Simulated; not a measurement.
## GaP under changes of volume

One of the cells (20.236 Å³/atom); the others are scaled copies at fixed shape and fractional positions:

```
CELL_PARAMETERS angstrom
3.84172 0.00000 0.00000
-1.92086 3.32703 0.00000
0.00000 0.00000 6.33293
ATOMIC_POSITIONS crystal
Ga 0.33333 0.66667 0.00005
Ga 0.66667 0.33333 0.50005
P 0.33333 0.66667 0.37395
P 0.66667 0.33333 0.87395
```

Measurements of this composition are mostly on another form, of space group No. 216.

```yaml
Program: an electronic-structure code
Functional: PBEsol
Potentials_or_basis: all-electron LAPW, scalar-relativistic
Cutoff: 255 eV (chosen from the basis error)
Basis_error_allowed: 0.002 eV/atom
k_mesh: 8 × 8 × 4
Occupations: fermi-dirac, width 0.05 eV
Spin: no spin polarisation
```

```tsv
volume (Å³/atom)	energy over the lowest point (meV/atom)	pressure (GPa)	gap on the mesh (eV)	largest force (eV/Å)
19.022	?	?	?	?
19.427	5.94	3.1	1.35	0.013
19.831	0.65	1.2	1.33	0.005
20.236	0.00	-0.6	1.27	0.002
20.641	3.50	-2.1	1.23	0.009
21.046	10.72	-3.5	1.18	0.015
21.450	21.26	-4.8	1.13	0.021
```

Problem. What does the run at 19.022 Å³/atom give?

Solution. Energy over the lowest point 16.39 meV/atom; pressure 5.3 GPa; gap on the mesh 1.32 eV; largest force 0.021 eV/Å.

Worked out: A Birch-Murnaghan fit of order 3 (a polynomial in V^(-2/3)) to the other rows has its minimum at 20.09 Å³/atom with B0 = V·E''(V) = 85 GPa and B' = 4.5 at fixed shape and positions, which overstates the stiffness. It gives 16.42 meV/atom at 19.022 Å³/atom, against the run's 16.39, and -dE/dV = 5.3 GPa, against 5.3. A parabola through the other rows of the gap, of slope -1.41 eV per unit of ln V there, extrapolates to 1.39 eV, against the run's 1.32.

Energies are extrapolated to zero smearing.

A mesh can miss the band edges. Spin-orbit coupling on Ga is left out.

Cost: 7 timed runs behind this (PBEsol single point; inputs of 4 atoms) took 21 to 23 s of wall time each (median 22 s), on 2 threads of Arm Neoverse V1. Launch command: `dft run input.yaml --threads 2 --pin off --max-ram 6144MiB --backend cpu --events-out ev --progress --plain --runs-dir out`. The hosts were shared, and the program was a development build.
